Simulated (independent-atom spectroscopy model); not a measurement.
**ScBO₃: calculated X-ray and electron spectroscopy data**

Density 3.47 g/cm³ (from a cell in the Crystallography Open Database); formula mass 104 g/mol; mass fractions Sc 43.3 %, B 10.4 %, O 46.3 %.

**Electron backscattering and penetration.** Monte Carlo simulation with 6000 electron tracks, free-atom Dirac elastic cross sections and the Joy-Luo stopping power; no straggling, secondaries or channelling.

Beam tilt 70° from the normal.

```
beam (keV)  backscatter coefficient  mean exit energy / beam energy  depth holding 99 % of tracks (nm)  median deposition depth (nm)  radius holding 90 % of exits (nm)
         7                     0.47                            0.75                                350                            81                                260
        20                     0.47                            0.75                               2100                           530                               1600
        50                     0.47                            0.76                              11000                          2600                               8100
```

**Microprobe k-ratios.** Simulated microprobe data: single-scattering Monte Carlo (8000 tracks, Dirac elastic cross sections, Joy-Luo stopping), k-ratios against notional pure-element standards, absorption on the way out, no fluorescence or Coster-Kronig feeding. H to Be give no line. Absorption of lines under 1 keV comes from tables that are poor there, so their k-ratios are uncertain by tens of per cent; lines near an edge of the matrix are ill-defined too.

Beam 15 keV at normal incidence, take-off angle 52.5°.

| line | mass share (%) | k-ratio | k / mass fraction | escaping fraction | mean depth (nm) |
| --- | --- | --- | --- | --- | --- |
| Sc Kα | 43.3 | 0.386 | 0.89 | 0.98 | 450 |
| B Kα | 10.4 | 0.0407 | 0.39 | 0.12 | 600 |
| O Kα | 46.3 | 0.115 | 0.25 | 0.17 | 580 |

Of two timed runs behind this (inputs of 10 atoms), the shorter took 0.69 s of wall time and the longer 1.4 s, on one thread of Intel Xeon at 2.6 GHz (Ice Lake). The hosts were shared with other jobs.
